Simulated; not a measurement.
# SiO2: scans of the energy surface, part 2 of 3

The task, for SiO2: disturb the structure and relax it again.

DFT r2SCAN, scalar-relativistic, plane waves, PAW. Earlier steps stand in the parts before.

### Step 5. Relaxing from there

Contents of input.yaml:

```yaml
crystal:
  lattice:
    - [5.0636504226, -0.2677912297, 0.0418123131]
    - [-0.2677912297, 5.2748596356, 0.2212665642]
    - [0.0580573995, 0.307233931, 7.3761210496]
  atoms:
    - { symbol: Si, position: [0.8144237554, 0.7952257107, 0.4990095379] }
    - { symbol: Si, position: [0.6961078602, 0.2780962068, 0.2565692601] }
    - { symbol: Si, position: [0.1922023473, 0.2032760445, 0.0071371125] }
    - { symbol: Si, position: [0.3103091272, 0.7079495094, 0.7608013264] }
    - { symbol: O, position: [0.2511242279, 0.4013586665, 0.8221155272] }
    - { symbol: O, position: [0.1268283268, 0.7691109051, 0.5874834366] }
    - { symbol: O, position: [0.7299401504, 0.6073414981, 0.3110617227] }
    - { symbol: O, position: [0.8921267545, 0.2287934872, 0.065354154] }
    - { symbol: O, position: [0.7530652257, 0.1244203869, 0.4262101969] }
    - { symbol: O, position: [0.612955374, 0.7404893518, 0.6670785117] }
    - { symbol: O, position: [0.2238319726, 0.8899451596, 0.9200021289] }
    - { symbol: O, position: [0.3970848782, 0.2539930733, 0.1771770851] }
basis:
  ecutwfc: 500
kpoints:
  mp_grid: { grid: [4, 4, 4] }
hamiltonian:
  xc: r2scan
scf:
  occupations: { method: gaussian, width: 0.05 }
output:
  forces: true
  stress: true
  eigenvalues: true
relax:
  adjacent_minimum: "off"
  f_tol: 0.01
  max_steps: 80
  cell: { stress_tol: 0.1 }
```

The run is started by

```sh
> dft run input.yaml --threads 2 --pin off --max-ram 5120MiB --backend cpu --events-out ev --progress --plain --runs-dir out
```

The log of the run:

```text
Warning: RAYON_NUM_THREADS=2 ignored (pool sized by the plan → 2); use --threads N
Engine: dft, x86_64-unknown-linux-gnu
Pseudopotentials: kind: paw
Pseudopotential: Si, paw, valence charge 4, recommended cutoff 500 eV (meta_gga), Si.paw
Pseudopotential: O, paw, valence charge 6, recommended cutoff 500 eV (meta_gga), O.paw
Functional definition: r2SCAN
  parameter k0 = 0.174
  parameter k1 = 0.065
  parameter a1 = 4.9479
  exchange = r2scan_x(k0 = k0, k1 = k1, a1 = a1)
  correlation = r2scan_c
Crystal: 12 atoms, lattice volume = 196.124 Å³
Basis set: ecut = 500 eV, 4985 PW (Γ), exchange–correlation on 160×160×216 points (64 copies of the dense FFT grid, shifted against one another)
Bands: 44, of which v1, the nominal top of the filled ones, is band 32 counted from 1 (31 counted from 0)
Symmetry: 1 space group operations
Space group: P1 (ITA 1), of the structure as read, at distance tolerance 5.8e-5 Å
k-points: 36 of 64 (time reversal used)
Non-local potential: Si, projectors of the file, l = 0: 2, l = 1: 2, l = 2: 2
Non-local potential: O, projectors of the file, l = 0: 2, l = 1: 2, l = 2: 1
PAW form: soft (Blöchl's): semilocal exchange-correlation on the pseudo side does not see the compensation charge
PAW frozen core: Si, regenerated for the run's functional (the file was generated under x = pbe(κ = 0.804, μ = 0.2195149727645171), c = pbe(β = 0.06672455060314922))
PAW frozen core: O, regenerated for the run's functional (the file was generated under x = pbe(κ = 0.804, μ = 0.2195149727645171), c = pbe(β = 0.06672455060314922))
PAW one-centre angular grid: Si, 302 points (default); XC on 160 Gauss nodes
PAW one-centre angular grid: O, 302 points (default); XC on 160 Gauss nodes
Initial density: superposition of atomic densities (neutral atoms: chi_scale 0, normalization atom), corrected by the library's trained network
Initial wavefunctions: pseudopotential atomic-orbital guess
Functional: x = r2scan, c = r2scan; τ floored in thin density (d = 2e-4 eV/Å³)
SCF iter   1: F=—  HF=-7116.356274 eV  |F-HF|=—  |Δ(HF+E_count)|=         —  Δρ=7.27e-3  dr2=1.14e-1  dr2_τ=8.46e-1  ethr=1.77e-3  ⟨swp⟩=6.6  Hψ=8282  notcnv=0  defer=73
preconditioner: auto → Resta (q_TF=auto, 2.264 Å⁻¹)  ε∞=2.7  [insulator: Δε(μ)=4.985 eV  Ē_g=16.482 eV  σ=0.050 eV  W_gap=1.00  n_scr=36 (ndim 8)  ℏωp=21.2 eV  f_vac=0.250  D(μ)=0.00/eV (n_scr^D=0)  ε∞_Penn≈2.7]
SCF iter   2: F=—  HF=-7116.607706 eV  |F-HF|=—  |Δ(HF+E_count)|=   2.51e-1  Δρ=4.47e-3  dr2=2.52e-2  dr2_τ=2.68e-3  ethr=1.78e-4  ⟨swp⟩=3.0  Hψ=3508  notcnv=0  defer=183
SCF iter   3: F=—  HF=-7116.604999 eV  |F-HF|=—  |Δ(HF+E_count)|=   2.71e-3  Δρ=1.25e-3  dr2=2.86e-3  dr2_τ=4.10e-4  ethr=3.94e-5  ⟨swp⟩=2.0  Hψ=2514  notcnv=0  defer=183
SCF iter   4: F=—  HF=-7116.604695 eV  |F-HF|=—  |Δ(HF+E_count)|=   3.03e-4  Δρ=4.91e-4  dr2=3.27e-4  dr2_τ=6.97e-5  ethr=4.48e-6  ⟨swp⟩=2.0  Hψ=2337  notcnv=0  defer=183
SCF iter   5: F=—  HF=-7116.604647 eV  |F-HF|=—  |Δ(HF+E_count)|=   4.81e-5  Δρ=1.27e-4  dr2=1.64e-5  dr2_τ=2.10e-6  ethr=5.10e-7  ⟨swp⟩=2.0  Hψ=2301  notcnv=0  defer=183
SCF iter   6: F=—  HF=-7116.604659 eV  |F-HF|=—  |Δ(HF+E_count)|=   1.18e-5  Δρ=5.24e-5  dr2=5.26e-6  dr2_τ=4.29e-7  ethr=2.56e-8  ⟨swp⟩=2.0  Hψ=2280  notcnv=0  defer=183
SCF iter   7: F=—  HF=-7116.604659 eV  |F-HF|=—  |Δ(HF+E_count)|=   2.42e-7  Δρ=1.53e-5  dr2=5.51e-7  dr2_τ=3.28e-8  ethr=8.22e-9  ⟨swp⟩=2.0  Hψ=2295  notcnv=0  defer=183
SCF iter   8: F=—  HF=-7116.604660 eV  |F-HF|=—  |Δ(HF+E_count)|=   3.37e-7  Δρ=1.12e-5  dr2=2.61e-7  dr2_τ=1.16e-8  ethr=1.56e-10  ⟨swp⟩=14.1  Hψ=9153  notcnv=0
SCF iter   9: F=-7116.604660 eV  HF=-7116.604660 eV  |F-HF|=8.87e-9  |Δ(HF+E_count)|=   1.89e-8  Δρ=3.58e-6  dr2=2.84e-8  dr2_τ=4.95e-10  ethr=1.56e-10  ⟨swp⟩=2.9  Hψ=6294  notcnv=0
SCF 1 converged in 9 iterations: F = -7116.604660 eV  dr2 = 2.84e-8
relax step   1: F+E_penalty+E_count = -7116.60465966 eV  Δ(F+E_penalty+E_count) = +0.000e0 eV  max|allowed force component| = 6.308e0 eV/Å  Δτ_max = 0.0000 Å  P = -13.444 GPa  Ω = 196.124 Å³  (9 SCF iters, dr2 threshold 1.00e-7 eV, accepted)
Crystal: 12 atoms, lattice volume = 184.989 Å³
Basis set: ecut = 500 eV, 4697 PW (Γ), exchange–correlation on 160×160×216 points (64 copies of the dense FFT grid, shifted against one another)
Initial density: handed on by an earlier stage of this run
Initial wavefunctions: those handed on with the density
iter 1 solved again at ethr=5.42e-4 eV; its pass at ethr=3.10e-3 eV (dr2=3.47e-1 eV) is discarded
SCF iter   1: F=—  HF=-7119.226446 eV  |F-HF|=—  |Δ(HF+E_count)|=         —  Δρ=1.50e-2  dr2=3.45e-1  dr2_τ=1.04e0  ethr=5.42e-4  ⟨swp⟩=2.8  Hψ=8729  notcnv=0
preconditioner: auto → Resta (q_TF=auto, 2.286 Å⁻¹)  ε∞=2.6  [insulator: Δε(μ)=5.829 eV  Ē_g=17.178 eV  σ=0.050 eV  W_gap=1.00  n_scr=36 (ndim 8)  ℏωp=21.8 eV  f_vac=0.227  D(μ)=0.00/eV (n_scr^D=0)  ε∞_Penn≈2.6]
SCF iter   2: F=—  HF=-7118.923827 eV  |F-HF|=—  |Δ(HF+E_count)|=   3.03e-1  Δρ=6.15e-3  dr2=5.26e-2  dr2_τ=6.14e-3  ethr=5.40e-4  ⟨swp⟩=3.8  Hψ=3482  notcnv=0  defer=1
SCF iter   3: F=—  HF=-7118.921064 eV  |F-HF|=—  |Δ(HF+E_count)|=   2.76e-3  Δρ=2.22e-3  dr2=7.89e-3  dr2_τ=8.61e-4  ethr=8.22e-5  ⟨swp⟩=3.9  Hψ=3160  notcnv=0  defer=5
SCF iter   4: F=—  HF=-7118.921651 eV  |F-HF|=—  |Δ(HF+E_count)|=   5.86e-4  Δρ=5.47e-4  dr2=5.25e-4  dr2_τ=5.83e-5  ethr=1.23e-5  ⟨swp⟩=2.0  Hψ=2485  notcnv=0  defer=5
SCF iter   5: F=—  HF=-7118.921891 eV  |F-HF|=—  |Δ(HF+E_count)|=   2.41e-4  Δρ=2.78e-4  dr2=1.20e-4  dr2_τ=1.72e-5  ethr=8.20e-7  ⟨swp⟩=2.0  Hψ=2481  notcnv=0  defer=7
SCF iter   6: F=—  HF=-7118.921928 eV  |F-HF|=—  |Δ(HF+E_count)|=   3.65e-5  Δρ=7.31e-5  dr2=8.64e-6  dr2_τ=8.68e-7  ethr=1.88e-7  ⟨swp⟩=2.0  Hψ=2473  notcnv=0  defer=7
SCF iter   7: F=-7118.921940 eV  HF=-7118.921940 eV  |F-HF|=5.37e-7  |Δ(HF+E_count)|=   1.18e-5  Δρ=2.35e-5  dr2=9.39e-7  dr2_τ=1.11e-7  ethr=1.87e-9  ⟨swp⟩=10.2  Hψ=9144  notcnv=0
SCF 2 converged in 7 iterations: F = -7118.921940 eV  dr2 = 9.39e-7
relax step   2: F+E_penalty+E_count = -7118.92194030 eV  Δ(F+E_penalty+E_count) = -2.317e0 eV  max|allowed force component| = 4.128e0 eV/Å  Δτ_max = 0.0765 Å  P = -8.791 GPa  Ω = 184.989 Å³  energy of the carried Pulay correction = +3.304e-3 eV  (7 SCF iters, dr2 threshold 1.20e-6 eV, accepted)
Crystal: 12 atoms, lattice volume = 171.807 Å³
Basis set: ecut = 500 eV, 4337 PW (Γ), exchange–correlation on 160×160×216 points (64 copies of the dense FFT grid, shifted against one another)
iter 1 solved again at ethr=5.79e-4 eV; its pass at ethr=3.10e-3 eV (dr2=3.70e-1 eV) is discarded
SCF iter   1: F=—  HF=-7120.810090 eV  |F-HF|=—  |Δ(HF+E_count)|=         —  Δρ=1.71e-2  dr2=3.70e-1  dr2_τ=1.75e0  ethr=5.79e-4  ⟨swp⟩=2.6  Hψ=9124  notcnv=0
preconditioner: auto → Resta (q_TF=auto, 2.314 Å⁻¹)  ε∞=2.6  [insulator: Δε(μ)=6.314 eV  Ē_g=17.818 eV  σ=0.050 eV  W_gap=1.00  n_scr=36 (ndim 8)  ℏωp=22.7 eV  f_vac=0.199  D(μ)=0.00/eV (n_scr^D=0)  ε∞_Penn≈2.6]
SCF iter   2: F=—  HF=-7120.157240 eV  |F-HF|=—  |Δ(HF+E_count)|=   6.53e-1  Δρ=8.06e-3  dr2=6.13e-2  dr2_τ=7.33e-3  ethr=5.77e-4  ⟨swp⟩=3.3  Hψ=3510  notcnv=0
SCF iter   3: F=—  HF=-7120.162600 eV  |F-HF|=—  |Δ(HF+E_count)|=   5.36e-3  Δρ=2.65e-3  dr2=8.36e-3  dr2_τ=9.21e-4  ethr=9.58e-5  ⟨swp⟩=3.7  Hψ=3140  notcnv=0
SCF iter   4: F=—  HF=-7120.164570 eV  |F-HF|=—  |Δ(HF+E_count)|=   1.97e-3  Δρ=5.69e-4  dr2=4.44e-4  dr2_τ=6.35e-5  ethr=1.31e-5  ⟨swp⟩=2.1  Hψ=2542  notcnv=0  defer=1
SCF iter   5: F=—  HF=-7120.164804 eV  |F-HF|=—  |Δ(HF+E_count)|=   2.34e-4  Δρ=2.59e-4  dr2=8.69e-5  dr2_τ=1.33e-5  ethr=6.93e-7  ⟨swp⟩=2.1  Hψ=2491  notcnv=0  defer=1
SCF iter   6: F=—  HF=-7120.164846 eV  |F-HF|=—  |Δ(HF+E_count)|=   4.18e-5  Δρ=5.91e-5  dr2=5.07e-6  dr2_τ=5.28e-7  ethr=1.36e-7  ⟨swp⟩=2.0  Hψ=2437  notcnv=0  defer=1
SCF iter   7: F=-7120.164853 eV  HF=-7120.164853 eV  |F-HF|=2.99e-7  |Δ(HF+E_count)|=   6.95e-6  Δρ=1.39e-5  dr2=3.05e-7  dr2_τ=3.10e-8  ethr=1.87e-9  ⟨swp⟩=9.6  Hψ=8214  notcnv=0
SCF 3 converged in 7 iterations: F = -7120.164853 eV  dr2 = 3.05e-7
relax step   3: F+E_penalty+E_count = -7120.16485337 eV  Δ(F+E_penalty+E_count) = -1.243e0 eV  max|allowed force component| = 1.551e0 eV/Å  Δτ_max = 0.1047 Å  P = -2.303 GPa  Ω = 171.807 Å³  energy of the carried Pulay correction = +7.474e-3 eV  (7 SCF iters, dr2 threshold 1.20e-6 eV, accepted)
[... 13 lines left out ...]
relax step   4: F+E_penalty+E_count = -7120.30014912 eV  Δ(F+E_penalty+E_count) = -1.353e-1 eV  max|allowed force component| = 1.974e-1 eV/Å  Δτ_max = 0.2000 Å  P = +0.098 GPa  Ω = 172.400 Å³  energy of the carried Pulay correction = +7.280e-3 eV  (8 SCF iters, dr2 threshold 1.20e-6 eV, accepted)
[... 12 lines left out ...]
relax step   5: F+E_penalty+E_count = -7120.31697366 eV  Δ(F+E_penalty+E_count) = -1.682e-2 eV  max|allowed force component| = 1.505e-2 eV/Å  Δτ_max = 0.0757 Å  P = -0.018 GPa  Ω = 172.418 Å³  energy of the carried Pulay correction = +7.274e-3 eV  (7 SCF iters, dr2 threshold 1.20e-6 eV, accepted)
[... 13 lines left out ...]
relax step   6: F+E_penalty+E_count = -7120.31788123 eV  Δ(F+E_penalty+E_count) = -9.076e-4 eV  max|allowed force component| = 2.419e-3 eV/Å  Δτ_max = 0.0255 Å  P = -0.007 GPa  Ω = 171.734 Å³  energy of the carried Pulay correction = +7.498e-3 eV  (8 SCF iters, dr2 threshold 1.42e-8 eV, accepted)
[... 13 lines left out ...]
relax step   7: F+E_penalty+E_count = -7120.31803839 eV  Δ(F+E_penalty+E_count) = -1.572e-4 eV  max|allowed force component| = 6.763e-3 eV/Å  Δτ_max = 0.0103 Å  P = -0.001 GPa  Ω = 171.423 Å³  energy of the carried Pulay correction = +7.600e-3 eV  (8 SCF iters, accepted)
Initial wavefunctions: pseudopotential atomic-orbital guess (no wavefunctions were taken with the density)
iter 1 solved again at ethr=1.52e-7 eV; its pass at ethr=3.10e-3 eV (dr2=9.70e-5 eV) is discarded
SCF iter   1: F=—  HF=-7120.305189 eV  |F-HF|=—  |Δ(HF+E_count)|=         —  Δρ=5.11e-4  dr2=3.92e-5  dr2_τ=2.29e-4  ethr=1.52e-7  ⟨swp⟩=3.9  Hψ=12923  notcnv=0
preconditioner: auto → Resta (q_TF=auto, 2.315 Å⁻¹)  ε∞=2.6  [insulator: Δε(μ)=6.350 eV  Ē_g=17.859 eV  σ=0.050 eV  W_gap=1.00  n_scr=36 (ndim 8)  ℏωp=22.7 eV  f_vac=0.223  D(μ)=0.00/eV (n_scr^D=0)  ε∞_Penn≈2.6]
SCF iter   2: F=—  HF=-7120.305506 eV  |F-HF|=—  |Δ(HF+E_count)|=   3.17e-4  Δρ=2.60e-4  dr2=1.03e-5  dr2_τ=2.04e-5  ethr=6.12e-8  ⟨swp⟩=2.5  Hψ=2767  notcnv=0
SCF iter   3: F=—  HF=-7120.305515 eV  |F-HF|=—  |Δ(HF+E_count)|=   8.53e-6  Δρ=2.62e-5  dr2=5.97e-7  dr2_τ=1.73e-7  ethr=1.62e-8  ⟨swp⟩=2.0  Hψ=2729  notcnv=0
SCF iter   4: F=—  HF=-7120.305512 eV  |F-HF|=—  |Δ(HF+E_count)|=   3.26e-6  Δρ=4.22e-6  dr2=7.74e-9  dr2_τ=5.09e-9  ethr=9.33e-10  ⟨swp⟩=2.0  Hψ=2448  notcnv=0
SCF iter   5: F=—  HF=-7120.305512 eV  |F-HF|=—  |Δ(HF+E_count)|=   2.26e-8  Δρ=8.35e-7  dr2=6.08e-10  dr2_τ=1.33e-10  ethr=1.00e-12  ⟨swp⟩=7.5  Hψ=7237  notcnv=0
SCF iter   6: F=-7120.305512 eV  HF=-7120.305512 eV  |F-HF|=3.64e-11  |Δ(HF+E_count)|=  4.73e-10  Δρ=2.26e-7  dr2=5.47e-11  dr2_τ=6.60e-12  ethr=1.00e-12  ⟨swp⟩=4.0  Hψ=4938  notcnv=0
SCF 8 converged in 6 iterations: F = -7120.305512 eV  dr2 = 5.47e-11
relax step   8: F+E_penalty+E_count = -7120.30551164 eV  Δ(F+E_penalty+E_count) = +1.253e-2 eV  max|allowed force component| = 6.547e-3 eV/Å  Δτ_max = 0.0000 Å  P = +0.036 GPa  Ω = 171.423 Å³  stress off target by 6.15e-2 GPa  SCF on the basis re-selected at this cell (its energy is not comparable with the rows above)  (6 SCF iters)
basis re-selected at this cell: Δ(F+E_penalty+E_count) = +1.253e-2 eV, ΔP = +0.038 GPa vs the last step (what re-selecting the basis moved, of the pressure what is left beyond the Pulay correction that the steps carried, after the strain that the cell walked since its last selection, with what the two solves' SCF thresholds leave and, on support functions, any second-order correction that the steps lacked; it is no measure of the basis error at this ecutwfc). This SCF's stress stands 6.15e-2 GPa from its target on what of the cell is left free (relax.cell.stress_tol is 1.00e-1 GPa) and its largest allowed force component is 6.55e-3 eV/Å (relax.f_tol is 1.00e-2 eV/Å): within both
SCF converged after 6 iterations
Free energy (F): -7120.305512 eV
Harris-Foulkes:  -7120.305512 eV  (|F-HF|=3.64e-11)
Internal energy: -7120.305512 eV  (E = F + TS)
E sigma→0 (E₀):  -7120.305512 eV
Fermi energy:    4.136975 eV
--- Per-component energies (eV) ---
  E_band       = -399.101478
  E_kinetic    = 1620.482520
  E_local      = -4482.847658  (includes V_loc(G=0)·N_el)
  E_nonlocal   = 472.043947
  E_hartree    = 1651.005083
  E_xc         = -800.180975
  E_vxc        = -1059.500947  (∫ρ·V_xc dr)
  E_paw        = -3367.609539  (= ΣΔE_a)
  E_vpaw       = -318.233692  (= ΣTr[D̂ρ^β])
  E_aug_tail   = 0.008499  (compensation charges beyond the density's cutoff)
  E_vtau       = 66.935443  (kinetic-family band-sum trace: ∫τ·v_τ [+ j·A + Jᵃ·Aᵃ] dr)
  E_ewald      = -2212.646129
  E_core_change = -0.561259  (= ΣΔE_core)
  E_smearing   = -0.000000  (= −TS)
  E_closure    = -0.000000  (closes the sum)
  Σ components = -7120.305512   (vs F -7120.305512, Δ=0.00e0)
--- Forces (eV/Å), atoms counted from 1 ---
  atom   1  Si     0.00206250    -0.00029332     0.00320653
  atom   2  Si    -0.00298538     0.00190987     0.00129793
  atom   3  Si    -0.00234565    -0.00275928    -0.00110566
  atom   4  Si     0.00269938    -0.00397935     0.00179604
  atom   5  O      0.00084067     0.00415991    -0.00476252
  atom   6  O     -0.00507548     0.00245824    -0.00523452
  atom   7  O     -0.00215125    -0.00654730    -0.00454012
  atom   8  O      0.00380912    -0.00080719    -0.00435443
  atom   9  O      0.00137742     0.00035159     0.00038817
  atom  10  O     -0.00124072    -0.00014041     0.00325171
  atom  11  O     -0.00310802     0.00340320     0.00450618
  atom  12  O      0.00611674     0.00224168     0.00555100
  max |Σ_I F_I| component: 2.35e-6 eV/Å
--- Stress (GPa, compression-positive) ---
        0.025259      -0.004217       0.007459
       -0.004217       0.023922      -0.001516
        0.007459      -0.001516       0.059861
  P = ⅓ Tr σ = 0.0363 GPa (0.363 kbar)
--- Band table (eV; the first three rows and the last of 36) ---
  k-point 0: bands = ["-19.4664", "-18.5646", "-18.5643", "-17.4312", "-17.3853", "-17.3803", "-17.3723", "-17.3719", "-8.5790", "-6.4791", "-6.4788", "-4.8927", "-4.7750", "-4.7743", "-4.2688", "-4.1106", "-2.0568", "-2.0255", "-2.0244", "-1.4503", "-1.3610", "-1.0556", "-0.8323", "-0.8078", "-0.8077", "-0.3588", "-0.3575", "-0.3187", "0.2699", "0.6495", "0.6508", "0.9625", "7.3114", "10.6062", "10.6068", "11.1009", "11.1016", "11.5487", "12.0271", "12.8795", "12.9546", "12.9560", "13.2992", "13.5637"]
  k-point 1: bands = ["-19.4027", "-18.9283", "-18.1689", "-17.5311", "-17.3831", "-17.3794", "-17.3739", "-17.3734", "-8.4055", "-7.2405", "-5.7804", "-4.9829", "-4.7482", "-4.6624", "-4.3765", "-4.2134", "-1.9978", "-1.9972", "-1.8983", "-1.4050", "-1.2934", "-1.0327", "-0.9866", "-0.9032", "-0.8419", "-0.7285", "-0.1829", "0.0876", "0.3144", "0.4506", "0.6244", "0.8481", "7.6706", "9.7496", "10.9007", "11.3004", "11.4909", "11.5772", "11.7746", "12.7651", "12.7840", "13.0822", "13.2102", "13.3149"]
  k-point 2: bands = ["-19.2177", "-19.2173", "-17.8003", "-17.8001", "-17.3783", "-17.3779", "-17.3771", "-17.3765", "-7.9260", "-7.9252", "-5.2685", "-5.2679", "-4.5900", "-4.5895", "-4.4457", "-4.4454", "-1.9500", "-1.9497", "-1.5914", "-1.5913", "-1.1418", "-1.1413", "-0.9487", "-0.9484", "-0.9465", "-0.9461", "0.1125", "0.1148", "0.4152", "0.4160", "0.5664", "0.5674", "8.5970", "8.5979", "11.3016", "11.3035", "11.5693", "11.5700", "12.3421", "12.3438", "12.5211", "12.5217", "13.3358", "13.3365"]
  k-point 35: bands = ["-18.5285", "-18.5284", "-18.5282", "-18.5280", "-17.4457", "-17.4455", "-17.4454", "-17.4451", "-6.5177", "-6.5176", "-6.5174", "-6.5172", "-4.1409", "-4.1406", "-4.1401", "-4.1399", "-2.0559", "-2.0559", "-2.0558", "-2.0557", "-1.3110", "-1.3108", "-1.3102", "-1.3099", "-0.3983", "-0.3982", "-0.3979", "-0.3978", "0.3478", "0.3481", "0.3483", "0.3484", "10.9479", "10.9481", "10.9486", "10.9489", "11.5991", "11.5997", "11.6011", "11.6017", "12.2923", "12.2929", "12.2947", "12.2954"]
--- Relaxed structure (7 steps of the walk, 7 accepted, 1 SCFs on fresh bases) ---
  F+E_penalty+E_count = -7120.30551164 eV   max|allowed force component| = 6.547e-3 eV/Å   (the final SCF, on the basis selected at the relaxed cell)
  cell:  # Å, volume = 171.4227 Å³
    - [4.979245121660267, 0.0004113752153225858, -0.00027497091454306566]
    - [0.0004192969038881115, 4.9793087816536294, 7.125394392301643e-5]
    - [-0.00037400932464823344, 7.644094573477922e-5, 6.914100038154933]
  atoms:
    - { symbol: Si, position: [0.8025095276023116, 0.8024585916420602, 0.49996154806918325] }
    - { symbol: Si, position: [0.6974616534470962, 0.30247850545806854, 0.25001795064954335] }
    - { symbol: Si, position: [0.19746513872018745, 0.19756090784158029, 2.5651575488523096e-5] }
    - { symbol: Si, position: [0.30254724402866084, 0.6975518069014781, 0.7499839804356012] }
    - { symbol: O, position: [0.26141923064330747, 0.3908207573565167, 0.8185717525163662] }
    - { symbol: O, position: [0.10937488987186553, 0.7621701105264284, 0.5685751695763823] }
    - { symbol: O, position: [0.7385831492422339, 0.6093082326893096, 0.3184241966468742] }
    - { symbol: O, position: [0.8905884058335841, 0.2376737259561579, 0.06863411748203344] }
    - { symbol: O, position: [0.7613942018646899, 0.10928113600985209, 0.43156502256214774] }
    - { symbol: O, position: [0.6093774978958844, 0.7376401090515734, 0.6813328916890136] }
    - { symbol: O, position: [0.238702571942497, 0.8908319072789321, 0.9314556496794303] }
    - { symbol: O, position: [0.3905764891076813, 0.26222420918804246, 0.18145206911793776] }
```

It took 2 min on 2 threads of Intel Xeon 6975P-C (Granite Rapids), shared host; peak memory 0.89 GiB.

The steps of the relaxation:

| step | energy from step 1 (eV/cell) | largest force component (eV/Å) | pressure (GPa) | volume (Å³) |
| --- | --- | --- | --- | --- |
| 1 | 0.0000 | 6.3084 | -13.44 | 196.12 |
| 2 | -2.3173 | 4.1279 | -8.79 | 184.99 |
| 3 | -3.5602 | 1.5511 | -2.30 | 171.81 |
| 4 | -3.6955 | 0.1974 | 0.10 | 172.40 |
| 5 | -3.7123 | 0.0150 | -0.02 | 172.42 |
| 6 | -3.7132 | 0.0024 | -0.01 | 171.73 |
| 7 | -3.7134 | 0.0068 | 0.00 | 171.42 |
| 8 | -3.7009 | 0.0065 | 0.04 | 171.42 |

Step 1 is the start. Step 8 repeats the geometry before it on a plane-wave basis chosen anew for that cell, so its energy need not be comparable with the rows above.

|  | before | after | change |
| --- | --- | --- | --- |
| a (Å) | 5.071 | 4.979 | -1.8 % |
| b (Å) | 5.286 | 4.979 | -5.8 % |
| c (Å) | 7.383 | 6.914 | -6.3 % |
| α (°) | 85.24 | 90.00 | +5.6 % |
| β (°) | 89.20 | 90.01 | +0.9 % |
| γ (°) | 95.91 | 89.99 | -6.2 % |
| volume (Å³/atom) | 16.34 | 14.29 | -12.6 % |
| shortest distance (Å) | 1.484 | 1.612 | +8.7 % |
| space group (0.01 Å) | P1 | P4_32_12 | changed |

### Step 6. Breaking the symmetry

All atoms moved at random, sigma 0.02 Å a component. Displacements in the unstrained cell, with the mean shift removed:

```tsv
atom	ux (Å)	uy (Å)	uz (Å)
Si1	0.003	0.020	-0.018
Si2	-0.026	-0.006	-0.007
Si3	-0.026	-0.020	-0.004
Si4	0.005	-0.019	-0.035
O5	0.006	0.008	0.002
O6	0.009	-0.021	-0.002
O7	-0.001	-0.023	0.031
O8	0.013	0.040	0.007
O9	-0.002	0.032	0.018
O10	0.001	-0.018	-0.015
O11	-0.001	-0.010	0.030
O12	0.018	0.019	-0.005
```

[end of part 2 of 3]
